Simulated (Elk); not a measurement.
# Bi (R-3m) in Elk: further runs

The runs below take Bi through equation of state, with PBEsol.

Everything below comes from runs of Elk 11.2.3 (patched build). Logs are shortened: lines on timing, memory, paths and dates and some standing lists are left out, and cuts for length are marked.

**1. Starting point**

The structure is trigonal, space group R-3m (No. 166). The conventional cell has a = 4.535 Å, b = 4.535 Å, c = 11.814 Å, α = 90.00°, β = 90.00°, γ = 120.00°. Around Bi (site symmetry 3m) lie 6 Bi at 3.06 to 3.52 Å.

**2. Equation of state, PBEsol, 32.97 Å³/atom (volume scaled by 0.94)**

File elk.in:

```
tasks
  0

xctype
  22

rgkmax
  10.0

gmaxvr
  20.0

lmaxapw
  10

lmaxo
  10

nrmtscf
  1.5

nxlo
  2

lorbcnd
  .true.

nempty
  8

epspot
  1e-06

epsengy
  1e-05

maxscl
  120

stype
  3

swidth
  0.001837466

tforce
  .true.

sppath
  './'

avec
  4.19748140270 2.42341701774 7.28982657722
  -4.19748140270 2.42341701774 7.28982657722
  0.00000000000 -4.84683403566 7.28982657722

atoms
  1
  'Bi.in'
  2
  0.7660000000 0.7660000000 0.7660000000   0.000 0.000 0.000
  0.2340000000 0.2340000000 0.2340000000   0.000 0.000 0.000

ngridk
  7 7 7
```

File Bi.in:

```
 'Bi'                                       : spsymb
 'bismuth'                                  : spname
  -83.0000                                  : spzn
   380947.9285                              : spmass
  0.219529E-06    2.7200    49.7254    700    : rminsp, rmt, rmaxsp, nrmt
  24                                        : nstsp
   1   0   1   2.00000  T                   : nsp, lsp, ksp, occsp, spcore
   2   0   1   2.00000  T
   2   1   1   2.00000  T
   2   1   2   4.00000  T
   3   0   1   2.00000  T
   3   1   1   2.00000  T
   3   1   2   4.00000  T
   3   2   2   4.00000  T
   3   2   3   6.00000  T
   4   0   1   2.00000  T
   4   1   1   2.00000  T
   4   1   2   4.00000  T
   4   2   2   4.00000  T
   4   2   3   6.00000  T
   4   3   3   6.00000  T
   4   3   4   8.00000  T
   5   0   1   2.00000  T
   5   1   1   2.00000  T
   5   1   2   4.00000  T
   5   2   2   4.00000  F
   5   2   3   6.00000  F
   6   0   1   2.00000  F
   6   1   1   1.00000  F
   6   1   2   2.00000  F
   1                                        : apword
    0.1500   0  F                           : apwe0, apwdm, apwve
   0                                        : nlx
   5                                        : nlorb
   0   2                                    : lorbl, lorbord
    0.1500   0  F                           : lorbe0, lorbdm, lorbve
    0.1500   1  F
   1   2                                    : lorbl, lorbord
    0.1500   0  F                           : lorbe0, lorbdm, lorbve
    0.1500   1  F
   2   2                                    : lorbl, lorbord
    0.1500   0  F                           : lorbe0, lorbdm, lorbve
    0.1500   1  F
   2   2                                    : lorbl, lorbord
    0.1500   0  F                           : lorbe0, lorbdm, lorbve
   -0.9498   0  T
   0   2                                    : lorbl, lorbord
    0.1500   0  F                           : lorbe0, lorbdm, lorbve
   -0.5393   0  T
```

Potentials or basis: APW+lo converged.

The run is started by

```sh
$ OMP_NUM_THREADS=2 elk
```

INFO.OUT:

```text
┌─────────────────────────┐
│ Elk code version 11.2.3 │
└─────────────────────────┘

All units are atomic (Hartree, Bohr, etc.)

┌─────────────────────────────────────────────────┐
│ Ground-state run starting from atomic densities │
└─────────────────────────────────────────────────┘

Lattice vectors :
   4.197481403       2.423417018       7.289826577
  -4.197481403       2.423417018       7.289826577
   0.000000000      -4.846834036       7.289826577

Reciprocal lattice vectors :
  0.7484470691      0.4321161168      0.2873038309
 -0.7484470691      0.4321161168      0.2873038309
 -0.1153346834E-16 -0.8642322337      0.2873038309

Unit cell volume      :    444.9235369
Brillouin zone volume :   0.5575120057

Muffin-tin inner radius fraction :   0.1000000000E-01

Nuclei treated as point charges

Species : 1 (Bi)
 parameters loaded from : Bi.in
 name : bismuth
 nuclear charge    :   -83.00000000
 electronic charge :    83.00000000
 atomic mass :    380947.9285
 muffin-tin radius :    2.720000000
 number of radial points in muffin-tin :   1049
 inner part over the whole radius :   0.9895317739E-02
 number on inner part of muffin-tin    :    760
 approximate nuclear radius :   0.1052171418E-03
 number of mesh points to nuclear radius :    413
 atomic positions (lattice), magnetic fields (Cartesian) :
  1 :   0.26600000  0.26600000  0.26600000    0.00000000  0.00000000  0.00000000
  2 :  -0.26600000 -0.26600000 -0.26600000    0.00000000  0.00000000  0.00000000

Total number of atoms per unit cell :    2
Total muffin-tin volume :    168.5874793
 ratio of muffin-tin to unit cell volume :   0.3789133756

Spin treatment :
 spin-unpolarised

Number of Bravais lattice symmetries :   12
Number of crystal symmetries         :   12
Crystal has inversion symmetry
Real symmetric eigensolver will be used

k-point grid :      7     7     7
k-point offset :    0.000000000       0.000000000       0.000000000
k-point set is reduced with full crystal symmetry group
Total number of k-points :       44

Muffin-tin radius times maximum |G+k| :    10.00000000
 using average radius
Maximum |G+k| for APW functions       :    3.676470588
Maximum (1/2)|G+k|²                   :    6.758217993
Maximum |G| for potential and density :    20.00000000
Constant for pseudocharge density :   14
 order of it for each species :   21
 order of it for pair densities of each species (exact exchange by exxq0 0: 25) :   19
Radial integration step length :    1

G-vector grid sizes :     56    56    56
Number of G-vectors :    60155

Maximum angular momentum used for
 APW functions            :   10
 outer part of muffin-tin :   10
 inner part of muffin-tin :    2

Total nuclear charge    :   -166.0000000
Total core charge       :    136.0000000
Total valence charge    :    30.00000000
Total excess charge     :    0.000000000
Total electronic charge :    166.0000000

Effective Wigner radius, rₛ :   0.8617134954

Number of empty states         :     16
Total number of valence states :     32
Total number of core states    :    136

Conduction state local-orbitals added automatically
Third-order local-orbitals added for an l without core states : F
Total number of local-orbitals :    304

Exchange-correlation functional :     22     0     0
 PBEsol, Phys. Rev. Lett. 100, 136406 (2008)
 gradient requirement :    1
 generalised gradient approximation (GGA)

Smearing type :    3
 Fermi-Dirac
Smearing width :   0.1837466000E-02
Effective electronic temperature (K) :    580.2258717

Mixing type :    3
 Broyden mixing, J. Phys. A: Math. Gen. 17, L317 (1984)

Kohn-Sham potential initialised from atomic data

┌──────────────────────────────┐
│ Self-consistent loop started │
└──────────────────────────────┘

┌─────────────────┐
│ Loop number : 1 │
└─────────────────┘

Energies :
 Fermi                       :     0.99423656880088E-01
 sum of occupied eigenvalues :     -26760.448413864
 electron kinetic            :      50471.508712484
 core electron kinetic       :      50176.285601768
 Coulomb                     :     -92838.030687135
 Coulomb potential           :     -76181.463391385
 nuclear-nuclear             :     -3208.7355059469
 electron-nuclear            :     -103125.56601870
 Madelung                    :     -54747.298991443
 xc potential                :     -1050.4937349626
 exchange                    :     -774.37434094579
 correlation                 :     -11.467988170438
 electron entropic           :    -0.38422015685797E-04
 total energy                :     -43152.364342190

Density of states at Fermi energy :    2.437380549
 (states/Hartree/unit cell)

Estimated indirect band gap :   0.1128222481E-01
 from k-point 36 to k-point 4
Estimated direct band gap   :   0.2097515147E-01
 at k-point 4

Charges :
 core                        :    136.0000000
 valence                     :    30.00000000
 interstitial                :    3.898454246
 muffin-tins (core leakage)
  species : 1 (Bi)
   atom 1                    :    81.05077288     (  0.1049405189E-02)
   atom 2                    :    81.05077288     (  0.1049405189E-02)
 total in muffin-tins        :    162.1015458
 total calculated charge     :    165.9979058
 total charge                :    166.0000000
 error                       :   0.2094233467E-02

┌─────────────────┐
│ Loop number : 2 │
└─────────────────┘

Energies :
 Fermi                       :     0.10061022869573
 sum of occupied eigenvalues :     -26760.308679952
 electron kinetic            :      50469.906595231
 core electron kinetic       :      50174.933596036
 Coulomb                     :     -92838.080035499
 Coulomb potential           :     -76181.425091956
 nuclear-nuclear             :     -3208.7355059469
 electron-nuclear            :     -103125.69723243
 Madelung                    :     -54747.367489521
 xc potential                :     -1048.7901832262
 exchange                    :     -774.37639080839
 correlation                 :     -11.468012097887
 electron entropic           :    -0.38480889324763E-04
 total energy                :     -43154.017881656

Density of states at Fermi energy :    2.442103053
 (states/Hartree/unit cell)

Estimated indirect band gap :   0.1127399125E-01
 from k-point 36 to k-point 4
Estimated direct band gap   :   0.2097032338E-01
 at k-point 4

Charges :
 core                        :    136.0000000
 valence                     :    30.00000000
 interstitial                :    3.897887552
 muffin-tins (core leakage)
  species : 1 (Bi)
   atom 1                    :    81.05105622     (  0.1048902751E-02)
   atom 2                    :    81.05105622     (  0.1048902751E-02)
 total in muffin-tins        :    162.1021124
 total calculated charge     :    165.9979068
 total charge                :    166.0000000
 error                       :   0.2093233181E-02

RMS change in Kohn-Sham potential (target) :   0.9975549331E-01 (  0.1000000000E-05)
Absolute change in total energy (target)   :    1.653539466     (  0.1000000000E-04)

[... 13 loops left out; their totals and residuals stand in TOTENERGY.OUT and RMSDVS.OUT ...]

┌──────────────────┐
│ Loop number : 16 │
└──────────────────┘

Energies :
 Fermi                       :     0.23972350096756
 sum of occupied eigenvalues :     -26739.917041499
 electron kinetic            :      50474.155328357
 core electron kinetic       :      50176.909712543
 Coulomb                     :     -92839.891416412
 Coulomb potential           :     -76178.635069661
 nuclear-nuclear             :     -3208.7355059469
 electron-nuclear            :     -103131.46970236
 Madelung                    :     -54750.573881581
 xc potential                :     -1035.4373001958
 exchange                    :     -774.47123037875
 correlation                 :     -11.469292891160
 electron entropic           :    -0.45935825144164E-04
 total energy                :     -43151.676657260

Density of states at Fermi energy :    3.027462962
 (states/Hartree/unit cell)

Estimated indirect band gap :   0.1078159990E-01
 from k-point 36 to k-point 4
Estimated direct band gap   :   0.2041827630E-01
 at k-point 4

Charges :
 core                        :    136.0000000
 valence                     :    30.00000000
 interstitial                :    3.860467886
 muffin-tins (core leakage)
  species : 1 (Bi)
   atom 1                    :    81.06976606     (  0.1014816163E-02)
   atom 2                    :    81.06976606     (  0.1014816163E-02)
 total in muffin-tins        :    162.1395321
 total calculated charge     :    165.9979745
 total charge                :    166.0000000
 error                       :   0.2025489393E-02

RMS change in Kohn-Sham potential (target) :   0.6076250171E-08 (  0.1000000000E-05)
Absolute change in total energy (target)   :   0.7073773304E-05 (  0.1000000000E-04)

Convergence targets achieved

┌──────────────────┐
│ Loop number : 17 │
└──────────────────┘

Energies :
 Fermi                       :     0.23972349918676
 sum of occupied eigenvalues :     -26739.917041798
 electron kinetic            :      50474.155328325
 core electron kinetic       :      50176.909712502
 Coulomb                     :     -92839.891416391
 Coulomb potential           :     -76178.635069662
 nuclear-nuclear             :     -3208.7355059469
 electron-nuclear            :     -103131.46970233
 Madelung                    :     -54750.573881560
 xc potential                :     -1035.4373004605
 exchange                    :     -774.47123037830
 correlation                 :     -11.469292891165
 electron entropic           :    -0.45935824976632E-04
 total energy                :     -43151.676657271

Density of states at Fermi energy :    3.027462948
 (states/Hartree/unit cell)

Estimated indirect band gap :   0.1078159990E-01
 from k-point 36 to k-point 4
Estimated direct band gap   :   0.2041827633E-01
 at k-point 4

Charges :
 core                        :    136.0000000
 valence                     :    30.00000000
 interstitial                :    3.860467887
 muffin-tins (core leakage)
  species : 1 (Bi)
   atom 1                    :    81.06976606     (  0.1014816163E-02)
   atom 2                    :    81.06976606     (  0.1014816163E-02)
 total in muffin-tins        :    162.1395321
 total calculated charge     :    165.9979745
 total charge                :    166.0000000
 error                       :   0.2025489393E-02

┌──────────────────────────────┐
│ Self-consistent loop stopped │
└──────────────────────────────┘

Warning : core states of species 1 leak from the muffin-tin :   0.1014816163E-02

Wrote STATE.OUT

Warning : forces can be off the total's slope at a low rgkmax or by a GGA

Forces :
 species :    1 (Bi)
  atom :    1
   Hellmann-Feynman          :    -0.00000000   -0.00000000    0.39837788
   IBS                       :     0.00000000    0.00000000   -0.40722651
   total force               :     0.00000000    0.00000000   -0.00884863
   total magnitude           :     0.00884863
  atom :    2
   Hellmann-Feynman          :     0.00000000    0.00000000   -0.39837788
   IBS                       :    -0.00000000   -0.00000000    0.40722651
   total force               :    -0.00000000   -0.00000000    0.00884863
   total magnitude           :     0.00884863
```

Wall time 81 s (2 threads of Arm Neoverse V2, shared host); peak memory 0.3 GiB.

What came out:

```yaml
Free_energy: -1174216.9407 eV
Largest_force: 0.455 eV/Å
Band_gap_on_the_k_mesh: 0.29 eV, indirect (least direct gap 0.56 eV)
```

Caveat: spin-orbit coupling is left out, which as a rule narrows the gap of such compounds by several tenths of an eV; an odd mesh through Γ misses points on the zone boundary, where band edges often lie; forces at this basis size can be off by some per cent; some core charge leaks from the spheres.

**3. Equation of state, PBEsol, 33.67 Å³/atom (volume scaled by 0.96)**

Edit elk.in of step 2 so:

```diff
@@ -52,5 +52,5 @@
 avec
-  4.19748140270 2.42341701774 7.28982657722
-  -4.19748140270 2.42341701774 7.28982657722
-  0.00000000000 -4.84683403566 7.28982657722
+  4.22704210482 2.44048389706 7.34116507563
+  -4.22704210482 2.44048389706 7.34116507563
+  0.00000000000 -4.88096779431 7.34116507563
```

Bi.in is that of step 2.

Potentials or basis: APW+lo converged.

The run is started by

```sh
$ OMP_NUM_THREADS=2 elk
```

It took 82 s on 2 threads of Arm Neoverse V2, shared host; peak memory 0.31 GiB.

Results (log left out):

| Item | Value |
| --- | --- |
| Free energy | -1174216.9629 eV |
| Largest force | 0.346 eV/Å |
| Band gap on the k mesh | 0.28 eV, indirect (least direct gap 0.54 eV) |

Caveat: spin-orbit coupling is left out, which as a rule narrows the gap of such compounds by several tenths of an eV; an odd mesh through Γ misses points on the zone boundary, where band edges often lie; forces at this basis size can be off by some per cent; some core charge leaks from the spheres.

**4. Equation of state, PBEsol, 34.37 Å³/atom (volume scaled by 0.98)**

Edit elk.in of step 3 so:

```diff
@@ -52,5 +52,5 @@
 avec
-  4.22704210482 2.44048389706 7.34116507563
-  -4.22704210482 2.44048389706 7.34116507563
-  0.00000000000 -4.88096779431 7.34116507563
+  4.25619504052 2.45731535241 7.39179540012
+  -4.25619504052 2.45731535241 7.39179540012
+  0.00000000000 -4.91463070483 7.39179540012
```

Bi.in is that of step 3.

The run is started by

```sh
$ OMP_NUM_THREADS=2 elk
```

It took 85 s on 2 threads of Arm Neoverse V2, shared host; peak memory 0.31 GiB.

It converged, with:

| Property | Result |
| --- | --- |
| Free energy | -1174216.9745 eV |
| Largest force | 0.244 eV/Å |
| Band gap on the k mesh | 0.27 eV, indirect (least direct gap 0.53 eV) |

Caveat: spin-orbit coupling is left out, which as a rule narrows the gap of such compounds by several tenths of an eV; an odd mesh through Γ misses points on the zone boundary, where band edges often lie; forces at this basis size can be off by some per cent; some core charge leaks from the spheres.

**5. Equation of state, PBEsol, 35.07 Å³/atom**

Edit elk.in of step 4 so:

```diff
@@ -52,5 +52,5 @@
 avec
-  4.25619504052 2.45731535241 7.39179540012
-  -4.25619504052 2.45731535241 7.39179540012
-  0.00000000000 -4.91463070483 7.39179540012
+  4.28495398759 2.47391933822 7.44174147878
+  -4.28495398759 2.47391933822 7.44174147878
+  0.00000000000 -4.94783867645 7.44174147878
```

Bi.in is that of step 4.

The run is started by

```sh
$ OMP_NUM_THREADS=2 elk
```

Run time: 86 s. Hardware: 2 threads of Arm Neoverse V2, shared host; peak memory 0.31 GiB.

The run converged. Its results:

* Free energy: -1174216.9765 eV
* Largest force: 0.149 eV/Å
* Band gap on the k mesh: 0.26 eV, indirect (least direct gap 0.52 eV)

Caveat: spin-orbit coupling is left out, which as a rule narrows the gap of such compounds by several tenths of an eV; an odd mesh through Γ misses points on the zone boundary, where band edges often lie; forces at this basis size can be off by some per cent; some core charge leaks from the spheres.

**6. Equation of state, PBEsol, 35.77 Å³/atom (volume scaled by 1.02)**

Edit elk.in of step 5 so:

```diff
@@ -52,5 +52,5 @@
 avec
-  4.28495398759 2.47391933822 7.44174147878
-  -4.28495398759 2.47391933822 7.44174147878
-  0.00000000000 -4.94783867645 7.44174147878
+  4.31333199328 2.49030338750 7.49102597112
+  -4.31333199328 2.49030338750 7.49102597112
+  0.00000000000 -4.98060677500 7.49102597112
```

Bi.in is that of step 5.

Potentials or basis: APW+lo converged.

The run is started by

```sh
$ OMP_NUM_THREADS=2 elk
```

Run time: 90 s. Hardware: 2 threads of Arm Neoverse V2, shared host; peak memory 0.32 GiB.

The run converged. Its results:

* Free energy: -1174216.9700 eV
* Largest force: 0.060 eV/Å
* Band gap on the k mesh: 0.25 eV, indirect (least direct gap 0.51 eV)

Caveat: spin-orbit coupling is left out, which as a rule narrows the gap of such compounds by several tenths of an eV; an odd mesh through Γ misses points on the zone boundary, where band edges often lie; forces at this basis size can be off by some per cent; some core charge leaks from the spheres.

**7. Equation of state, PBEsol, 36.47 Å³/atom (volume scaled by 1.04)**

Edit elk.in of step 6 so:

```diff
@@ -52,5 +52,5 @@
 avec
-  4.31333199328 2.49030338750 7.49102597112
-  -4.31333199328 2.49030338750 7.49102597112
-  0.00000000000 -4.98060677500 7.49102597112
+  4.34134142753 2.50647464190 7.53967035994
+  -4.34134142753 2.50647464190 7.53967035994
+  0.00000000000 -5.01294928361 7.53967035994
```

Bi.in is that of step 6.

The run is started by

```sh
$ OMP_NUM_THREADS=2 elk
```

Wall time 92 s (2 threads of Arm Neoverse V2, shared host); peak memory 0.32 GiB.

The run converged. Its results:

| Property | Result |
| --- | --- |
| Free energy | -1174216.9561 eV |
| Largest force | 0.023 eV/Å |
| Band gap on the k mesh | 0.24 eV, indirect (least direct gap 0.49 eV) |

Caveat: spin-orbit coupling is left out, which as a rule narrows the gap of such compounds by several tenths of an eV; an odd mesh through Γ misses points on the zone boundary, where band edges often lie; forces at this basis size can be off by some per cent; some core charge leaks from the spheres.

**8. Equation of state, PBEsol, 37.17 Å³/atom (volume scaled by 1.06)**

Edit elk.in of step 7 so:

```diff
@@ -52,5 +52,5 @@
 avec
-  4.34134142753 2.50647464190 7.53967035994
-  -4.34134142753 2.50647464190 7.53967035994
-  0.00000000000 -5.01294928361 7.53967035994
+  4.36899402915 2.52243987892 7.58769503291
+  -4.36899402915 2.52243987892 7.58769503291
+  0.00000000000 -5.04487975785 7.58769503291
```

Bi.in is that of step 7.

The run is started by

```sh
$ OMP_NUM_THREADS=2 elk
```

Run time: 95 s. Hardware: 2 threads of Arm Neoverse V2, shared host; peak memory 0.33 GiB.

The run converged. Its results:

```yaml
Free_energy: -1174216.9352 eV
Largest_force: 0.100 eV/Å
Band_gap_on_the_k_mesh: 0.24 eV, indirect (least direct gap 0.48 eV)
```

Caveat: spin-orbit coupling is left out, which as a rule narrows the gap of such compounds by several tenths of an eV; an odd mesh through Γ misses points on the zone boundary, where band edges often lie; forces at this basis size can be off by some per cent; some core charge leaks from the spheres.

**9. Equation of state, PBEsol**

Potentials or basis: APW+lo converged.

This step only gathers the single runs of the series.

What came out:

```yaml
Equilibrium_volume: 34.88 Å³/atom
Bulk_modulus_at_fixed_shape_and_positions: 50 GPa
Pressure_derivative_of_the_bulk_modulus: 4.6
```

Energy against volume, from the lowest point:
```csv
volume (Å³/atom),energy (meV/atom)
32.965,17.92
33.667,6.82
34.368,1.02
35.070,0.00
35.771,3.25
36.472,10.23
37.174,20.67
```

Caveat: the cell was scaled at fixed shape and fractional positions, which overstates the stiffness of a crystal with free parameters, most of all of layers and chains; spin-orbit coupling is left out, which moves the levels of the heavy elements.
